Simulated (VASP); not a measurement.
# Sr3AsN in VASP: how settings move the PBE single point

Aim: see what changed inputs do to the PBE single point of Sr3AsN built on the database structure prototype.

Program: VASP 6.6.1. PAW datasets, plane waves. No spin polarisation and no zero-point or thermal motion.

## (1) The system as given

The cell comes from an earlier relaxation with r2SCAN in another program.

The symmetry is Pm-3m (No. 221, cubic); a = 5.087 Å in the conventional setting, 26.33 Å³ an atom. Around Sr lie 2 N at 2.54 Å and 4 As at 3.60 Å; around As lie 12 Sr at 3.60 Å; around N lie 6 Sr at 2.54 Å.

As a file:

```xyz
5
Lattice="5.0872 0.0000 0.0000 0.0000 5.0872 0.0000 0.0000 0.0000 5.0872" Properties=species:S:1:pos:R:3 pbc="T T T"
Sr    0.0000    2.5436    2.5436
Sr    2.5436    0.0000    2.5436
Sr    2.5436    2.5436    0.0000
As    0.0000    0.0000    0.0000
N     2.5436    2.5436    2.5436
```

## (2) Reference

The input, INCAR:

```
ENCUT = 520.000000
SIGMA = 0.020000
EDIFF = 1.00e-07
GGA = PE
PREC = Accurate
IBRION = -1
ISIF = 2
ISMEAR = -1
NBANDS = 28
NELM = 120
NSW = 0
LASPH = .TRUE.
LCHARG = .FALSE.
LWAVE = .FALSE.
LREAL = .FALSE.
```

The input, KPOINTS:

```
KPOINTS created by Atomic Simulation Environment
0
Gamma
6 6 6
0 0 0
```

The input, POSCAR:

```
Sr As N
 1.0000000000000000
     5.0871545494395081   -0.0000000000000000   -0.0000000000000000
    -0.0000000000000000    5.0871545494395081    0.0000000000000000
    -0.0000000000000000    0.0000000000000000    5.0871545494395081
 Sr  As  N
   3   1   1
Cartesian
 -0.0000000000000000  2.5435772747197536  2.5435772747197536
  2.5435772747197536  0.0000000000000000  2.5435772747197536
  2.5435772747197536  2.5435772747197536  0.0000000000000000
  0.0000000000000000 -0.0000000000000000 -0.0000000000000000
  2.5435772747197536  2.5435772747197536  2.5435772747197536
```

A file KPOINTS_OPT adds named points for the levels; it doesn't enter the self-consistent loop.

Potentials: the recommended PBE PAW datasets, 40 valence electrons.

Started as:

```bash
$ mpirun -np 1 vasp_std
```

## (3) Try 1

The input, INCAR:

```
ENCUT = 520.000000
SIGMA = 0.020000
EDIFF = 1.00e-07
GGA = PE
IBRION = -1
ISIF = 2
ISMEAR = -1
NBANDS = 28
NSW = 0
LASPH = .TRUE.
LCHARG = .FALSE.
LWAVE = .FALSE.
LREAL = .FALSE.
PREC = Low
NELM = 50
```

KPOINTS is that of step 2.

POSCAR is that of step 2.

## (4) Try 2

Edit INCAR of step 2 so:

```diff
@@ -9,3 +9,2 @@
 NBANDS = 28
-NELM = 120
 NSW = 0
@@ -15 +14,3 @@
 LREAL = .FALSE.
+NELMIN = 4
+NELM = 51
```

KPOINTS is that of step 2.

POSCAR is that of step 2.

Before running it: what results should come out? Wanted: for each run, changed; ending; energy change; pressure; electronic steps; usable.

As calculated:

| run | changed | ending | energy change (meV/atom) | pressure (GPa) | gap on the mesh (eV; negative: overlap) | electronic steps | time | usable |
| --- | --- | --- | --- | --- | --- | --- | --- | --- |
| ref. | – | converged | 0 | 1.0 | 0.43 | 19 | 85 s | yes |
| 1 | PREC = Low, NELM = 50 | converged | -0.2 | 1.1 | 0.43 | 19 | 38 s | yes |
| 2 | NELMIN = 4, NELM = 51 | converged | 0.0 | 1.0 | 0.43 | 19 | 92 s | yes |

Of 2 altered inputs, 2 gave usable results. Among the usable ones with comparable energies, «PREC = Low, NELM = 50» moves the energy most, by -0.2 meV/atom.

Time and hardware: 3 timed runs behind this (inputs of 5 atoms) took 38 to 92 s of wall time each, on one MPI rank of Intel Xeon Platinum 8488C. Of these: PBE single point, 85 s. The hosts were shared with other jobs, which can slow a run.
